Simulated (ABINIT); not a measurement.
# RuN (F-43m) in ABINIT: equation of state

How stiff is RuN in PBE, and what volume does it want? The cell is scaled to several volumes.

All numbers are computed with ABINIT 10.8.3 (patched build); they aren't measurements. Logs are shortened: lines on timing, memory, paths and dates and some standing lists are left out, and cuts for length are marked. The log counts tension as positive stress, the text compression.

## 1. The crystal as given

It takes space group F-43m (No. 216, cubic). Conventional cell: a = 4.564 Å, b = 4.564 Å, c = 4.564 Å, α = 90.00°, β = 90.00°, γ = 90.00°. Ru (site symmetry -43m) is surrounded by 4 N at 1.98 Å. N (site symmetry -43m) is surrounded by 4 Ru at 1.98 Å.

The cell comes from a database or a generator and needn't be the stable form of this composition.

## 2. Equation of state, PBE

The input, run.abi:

```
# Datasets: one volume each
ndtset 7
getwfk -1
scalecart1 3*0.9795861087
scalecart2 3*0.9864848297
scalecart3 3*0.9932883884
scalecart4 3*1.0000000000
scalecart5 3*1.0066227096
scalecart6 3*1.0131594038
scalecart7 3*1.0196128224

# Pseudopotentials
pp_dirpath "./"
pseudos "Ru.GGA_PBE-JTH.xml, N.GGA_PBE-JTH.xml"

# Structure
acell 6.0989570792 6.0989570792 6.0989570792
rprim
     0.0000000000     0.7071067812     0.7071067812
     0.7071067812     0.0000000000     0.7071067812
     0.7071067812     0.7071067812     0.0000000000
ntypat 2
znucl 44 7
natom 2
typat 1 2
xred
     0.0000000000     0.0000000000     0.0000000000
     0.2500000000     0.2500000000     0.2500000000

# Plane-wave basis
ecut 707.496042 eV
pawecutdg 48.0

# k points
kptopt 1
ngkpt 10 10 10
nshiftk 1
shiftk 0.0 0.0 0.0

# Exchange and correlation
ixc 11

# Bands and occupations
nband 15
occopt 3
tsmear 0.00183747

# SCF cycle
nstep 100
tolvrs 1.0e-9

# Output
iomode 3
prtwf 1
prtden 0
prteig 0
prtebands 0
```

Potentials or basis: JTH PAW PBE v2.0.

On the command line:

```
> abinit run.abi > log 2>&1
```

run.abo:

```text
.Version 10.8.3 of ABINIT
 DATASET    1 : space group F-4 3 m (#216); Bravais cF (face-center cubic)
================================================================================
 Values of the parameters that define the memory need for DATASET  1.
     intxc =       0    ionmov =       0      iscf =      17    lmnmax =      18
     lnmax =       6     mgfft =      30  mpssoang =       3    mqgrid =    3001
     natom =       2  nloc_mem =       2    nspden =       1   nspinor =       1
    nsppol =       1      nsym =      24    n1xccc =       1    ntypat =       2
    occopt =       3   xclevel =       2
       mpw =         966          nfft =       27000          nkpt =          47
 PAW method is used; the additional fine FFT grid is defined by:
   mgfftf=        40    nfftf =     64000
================================================================================
================================================================================
[... 71 lines left out ...]
 DATASET    7 : space group F-4 3 m (#216); Bravais cF (face-center cubic)
================================================================================
 Values of the parameters that define the memory need for DATASET  7.
     intxc =       0    ionmov =       0      iscf =      17    lmnmax =      18
     lnmax =       6     mgfft =      30  mpssoang =       3    mqgrid =    3001
     natom =       2  nloc_mem =       2    nspden =       1   nspinor =       1
    nsppol =       1      nsym =      24    n1xccc =       1    ntypat =       2
    occopt =       3   xclevel =       2
       mpw =        1091          nfft =       27000          nkpt =          47
 PAW method is used; the additional fine FFT grid is defined by:
   mgfftf=        40    nfftf =     64000
================================================================================
================================================================================

--------------------------------------------------------------------------------
------------- Echo of variables that govern the present computation ------------
--------------------------------------------------------------------------------
 -outvars: echo values of preprocessed input variables --------
            acell      6.0989570792E+00  6.0989570792E+00  6.0989570792E+00 Bohr
              amu      1.01070000E+02  1.40067400E+01
             ecut      2.60000000E+01 Hartree
           getwfk          -1
              ixc          11
           jdtset        1    2    3    4    5    6    7
         kptrlatt       10    0    0      0   10    0      0    0   10
          kptrlen1     5.97445363E+01
          kptrlen2     6.01652864E+01
          kptrlen3     6.05802325E+01
          kptrlen4     6.09895708E+01
          kptrlen5     6.13934870E+01
          kptrlen6     6.17921572E+01
          kptrlen7     6.21857484E+01
            natom           2
            nband          15
           ndtset           7
            ngfft          30      30      30
          ngfftdg          40      40      40
             nkpt          47
            nstep         100
             nsym          24
           ntypat           2
           occopt           3
        pawecutdg      4.80000000E+01 Hartree
         pawxcdev           0
           prtden           0
        prtebands           0
           prteig           0
            rprim1     0.0000000000E+00  6.9267198023E-01  6.9267198023E-01
                       6.9267198023E-01  0.0000000000E+00  6.9267198023E-01
                       6.9267198023E-01  6.9267198023E-01  0.0000000000E+00
            rprim2     0.0000000000E+00  6.9755011263E-01  6.9755011263E-01
                       6.9755011263E-01  0.0000000000E+00  6.9755011263E-01
                       6.9755011263E-01  6.9755011263E-01  0.0000000000E+00
            rprim3     0.0000000000E+00  7.0236095512E-01  7.0236095512E-01
                       7.0236095512E-01  0.0000000000E+00  7.0236095512E-01
                       7.0236095512E-01  7.0236095512E-01  0.0000000000E+00
            rprim4     0.0000000000E+00  7.0710678120E-01  7.0710678120E-01
                       7.0710678120E-01  0.0000000000E+00  7.0710678120E-01
                       7.0710678120E-01  7.0710678120E-01  0.0000000000E+00
            rprim5     0.0000000000E+00  7.1178974407E-01  7.1178974407E-01
                       7.1178974407E-01  0.0000000000E+00  7.1178974407E-01
                       7.1178974407E-01  7.1178974407E-01  0.0000000000E+00
            rprim6     0.0000000000E+00  7.1641188486E-01  7.1641188486E-01
                       7.1641188486E-01  0.0000000000E+00  7.1641188486E-01
                       7.1641188486E-01  7.1641188486E-01  0.0000000000E+00
            rprim7     0.0000000000E+00  7.2097514092E-01  7.2097514092E-01
                       7.2097514092E-01  0.0000000000E+00  7.2097514092E-01
                       7.2097514092E-01  7.2097514092E-01  0.0000000000E+00
          spgroup         216
           tolvrs      1.00000000E-09
           tsmear      1.83747000E-03 Hartree
            typat      1  2
           useylm           1
           xangst1     0.0000000000E+00  0.0000000000E+00  0.0000000000E+00
                       1.1177748509E+00  1.1177748509E+00  1.1177748509E+00
           xangst2     0.0000000000E+00  0.0000000000E+00  0.0000000000E+00
                       1.1256467642E+00  1.1256467642E+00  1.1256467642E+00
           xangst3     0.0000000000E+00  0.0000000000E+00  0.0000000000E+00
                       1.1334100907E+00  1.1334100907E+00  1.1334100907E+00
           xangst4     0.0000000000E+00  0.0000000000E+00  0.0000000000E+00
                       1.1410684992E+00  1.1410684992E+00  1.1410684992E+00
           xangst5     0.0000000000E+00  0.0000000000E+00  0.0000000000E+00
                       1.1486254645E+00  1.1486254645E+00  1.1486254645E+00
           xangst6     0.0000000000E+00  0.0000000000E+00  0.0000000000E+00
                       1.1560842804E+00  1.1560842804E+00  1.1560842804E+00
           xangst7     0.0000000000E+00  0.0000000000E+00  0.0000000000E+00
                       1.1634480731E+00  1.1634480731E+00  1.1634480731E+00
            xcart1     0.0000000000E+00  0.0000000000E+00  0.0000000000E+00
                       2.1122883387E+00  2.1122883387E+00  2.1122883387E+00
            xcart2     0.0000000000E+00  0.0000000000E+00  0.0000000000E+00
                       2.1271640988E+00  2.1271640988E+00  2.1271640988E+00
            xcart3     0.0000000000E+00  0.0000000000E+00  0.0000000000E+00
                       2.1418346597E+00  2.1418346597E+00  2.1418346597E+00
            xcart4     0.0000000000E+00  0.0000000000E+00  0.0000000000E+00
                       2.1563069545E+00  2.1563069545E+00  2.1563069545E+00
            xcart5     0.0000000000E+00  0.0000000000E+00  0.0000000000E+00
                       2.1705875492E+00  2.1705875492E+00  2.1705875492E+00
            xcart6     0.0000000000E+00  0.0000000000E+00  0.0000000000E+00
                       2.1846826684E+00  2.1846826684E+00  2.1846826684E+00
            xcart7     0.0000000000E+00  0.0000000000E+00  0.0000000000E+00
                       2.1985982198E+00  2.1985982198E+00  2.1985982198E+00
             xred      0.0000000000E+00  0.0000000000E+00  0.0000000000E+00
                       2.5000000000E-01  2.5000000000E-01  2.5000000000E-01
            znucl       44.00000    7.00000

================================================================================

 chkinp: Checking input parameters for consistency, jdtset=   1.

 chkinp: Checking input parameters for consistency, jdtset=   2.
[... 40 lines left out ...]
 getcut: wavevector=  0.0000  0.0000  0.0000  ngfft=  40  40  40
         ecut(hartree)=     48.000   => boxcut(ratio)=   2.14672

--- Pseudopotential description ------------------------------------------------
- pspini: atom type   1  psp file is ./Ru.GGA_PBE-JTH.xml
 Pseudopotential format is: paw10
 basis_size (lnmax)=  6 (lmn_size= 18), orbitals=   0   0   1   1   2   2
 Spheres core radius: rc_sph= 2.21046734
 Shapefunction is SIN type: shapef(r)=[sin(pi*r/rshp)/(pi*r/rshp)]**2
 Radius for shape functions =  2.00219127
 Compensation charge density is not taken into account in XC energy/potential

- pspini: atom type   2  psp file is ./N.GGA_PBE-JTH.xml
 Pseudopotential format is: paw10
 basis_size (lnmax)=  4 (lmn_size=  8), orbitals=   0   0   1   1
 Spheres core radius: rc_sph= 1.20497474
 Shapefunction is SIN type: shapef(r)=[sin(pi*r/rshp)/(pi*r/rshp)]**2
 Radius for shape functions =  1.00243812
 Compensation charge density is not taken into account in XC energy/potential

   7.40299211E+02                                ecore*ucvol(ha*bohr**3)
--------------------------------------------------------------------------------

[... 1258 lines left out ...]
-Cartesian components of stress tensor (GPa)         [Pressure= -1.6212E+01 GPa]
- sigma(1 1)=  1.62119889E+01  sigma(3 2)=  0.00000000E+00
- sigma(2 2)=  1.62119889E+01  sigma(3 1)=  0.00000000E+00
- sigma(3 3)=  1.62119889E+01  sigma(2 1)=  0.00000000E+00

== END DATASET(S) ==============================================================
================================================================================

 -outvars: echo values of variables after computation  --------
            acell      6.0989570792E+00  6.0989570792E+00  6.0989570792E+00 Bohr
           etotal1    -1.0570434792E+02
           etotal2    -1.0570551811E+02
           etotal3    -1.0570601587E+02
           etotal4    -1.0570591011E+02
           etotal5    -1.0570526447E+02
           etotal6    -1.0570413785E+02
           etotal7    -1.0570258186E+02
            fcart1     4.2325772617E-30  2.4897513304E-31 -4.7305275278E-30
                      -4.2325772617E-30 -2.4897513304E-31  4.7305275278E-30
            fcart2    -5.4896973908E-47  1.9778719299E-30  5.4896973908E-47
                       5.4896973908E-47 -1.9778719299E-30 -5.4896973908E-47
            fcart3     1.9643244366E-30  6.2253916594E-47 -1.9643244366E-30
                      -1.9643244366E-30 -6.2253916594E-47  1.9643244366E-30
            fcart4    -1.2194629087E-29  3.4144961443E-30  5.3656367982E-30
                       1.2194629087E-29 -3.4144961443E-30 -5.3656367982E-30
            fcart5    -1.5506430644E-29  4.3038990827E-46  1.5506430644E-29
                       1.5506430644E-29 -4.3038990827E-46 -1.5506430644E-29
[... 38 lines left out ...]
                       0.0000000000E+00  0.0000000000E+00  0.0000000000E+00
           xangst1     0.0000000000E+00  0.0000000000E+00  0.0000000000E+00
                       1.1177748509E+00  1.1177748509E+00  1.1177748509E+00
           xangst2     0.0000000000E+00  0.0000000000E+00  0.0000000000E+00
                       1.1256467642E+00  1.1256467642E+00  1.1256467642E+00
           xangst3     0.0000000000E+00  0.0000000000E+00  0.0000000000E+00
                       1.1334100907E+00  1.1334100907E+00  1.1334100907E+00
           xangst4     0.0000000000E+00  0.0000000000E+00  0.0000000000E+00
                       1.1410684992E+00  1.1410684992E+00  1.1410684992E+00
           xangst5     0.0000000000E+00  0.0000000000E+00  0.0000000000E+00
                       1.1486254645E+00  1.1486254645E+00  1.1486254645E+00
           xangst6     0.0000000000E+00  0.0000000000E+00  0.0000000000E+00
                       1.1560842804E+00  1.1560842804E+00  1.1560842804E+00
           xangst7     0.0000000000E+00  0.0000000000E+00  0.0000000000E+00
                       1.1634480731E+00  1.1634480731E+00  1.1634480731E+00
             xred      0.0000000000E+00  0.0000000000E+00  0.0000000000E+00
                       2.5000000000E-01  2.5000000000E-01  2.5000000000E-01
 Calculation completed.
```

Run time: 2.9 min. Hardware: 1 thread of Arm Neoverse V1, shared host; peak memory 0.15 GiB.

Results:

* Equilibrium volume: 11.72 Å³/atom
* Bulk modulus: 263 GPa
* Pressure derivative of the bulk modulus: 4.5

Energy against volume, from the lowest point:
```csv
volume (Å³/atom),energy (meV/atom)
11.173,22.69
11.410,6.77
11.648,0.00
11.886,1.44
12.123,10.22
12.361,25.55
12.599,46.72
```

Caveat: pressures at fixed basis lie under the slope of the energies.
